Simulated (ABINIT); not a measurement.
Cu3N:

```
Cu N
1.0
     3.80700    0.00000    0.00000
     0.00000    3.80700    0.00000
     0.00000    0.00000    3.80700
Cu N
3 1
Direct
  0.00000 0.00000 0.50000
  0.00000 0.50000 0.00000
  0.50000 0.00000 0.00000
  0.00000 0.00000 0.00000
```

Base run:

```yaml
Program: ABINIT 10.8.3 (patched build)
Functional: BLYP
Potentials_or_basis: JTH PAW PBE v2.0
Cutoff: 707 eV
k_mesh: 7 × 7 × 7
Occupations: fermi-dirac, width 0.05 eV
Spin: no spin polarisation
```

Its results: pressure 8.5 GPa.

Question: The run is repeated on the same cell with these changes: functional from BLYP to SOGGA. What comes out?

Answer: Pressure -5.2 GPa.

SOGGA binds more tightly than BLYP, so the same cell stands under less pressure.

Caveats: the PAW data sets were made with another functional, which shifts forces and pressure a little.

Wall times with 4 atoms in the input: SOGGA band structure, 2.1 min; BLYP band structure, 2.1 min. They ran on one thread of Intel Xeon 6975P-C (Granite Rapids). Each time covers all that its run computed. The hosts were shared, so the times are rough.
